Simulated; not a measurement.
The calculation used DFT PBE, scalar-relativistic, plane waves, PAW. Settings: cutoff 420 eV, Γ-centred meshes spaced at most about 0.3 Å⁻¹, and about 0.25 Å⁻¹ or finer for metals (2π included), Gaussian smearing. No spin polarisation.

All energies are static (0 K, no zero-point motion).

Two relaxed structures of NaBi:

A.

```xyz
4
Lattice="5.3104 -1.7407 0.0000 5.3104 1.7407 0.0000 -0.6271 0.0000 6.6271" Properties=species:S:1:pos:R:3 pbc="T T T"
Na    2.3417   -0.8703    3.3136
Na    2.6552    0.8703    0.0000
Bi    5.1537   -1.3996    1.6568
Bi    4.8401    1.3996    4.9703
```

B.

```xyz
2
Lattice="3.4238 0.0000 0.0000 0.0000 3.4238 0.0000 0.0000 0.0000 4.9547" Properties=species:S:1:pos:R:3 pbc="T T T"
Na    1.7119    1.7119    2.4774
Bi    0.0000    0.0000    0.0000
```

Question: Which would you expect to be lower, and how large is the difference?

Answer: B is lower, by 70 meV/atom. A has space group C2/c (No. 15), 30.6 Å³/atom and no gap on its mesh; B has the CuAu (L1_0) type, space group P4/mmm (No. 123), 29.0 Å³/atom and no gap. Counting all near atoms (those within 1.25 times the shortest distance at each site), A has Na 12, Bi 10 and B has Na 12, Bi 12. The denser one is the lower, and pressure would at first widen the difference. Origin: A, invented, then shaken at random and relaxed again; B, reached from a Materials Project cell.

Spin–orbit coupling, which can matter for Bi, is left out. Cells relaxed within their symmetry can be saddle points.
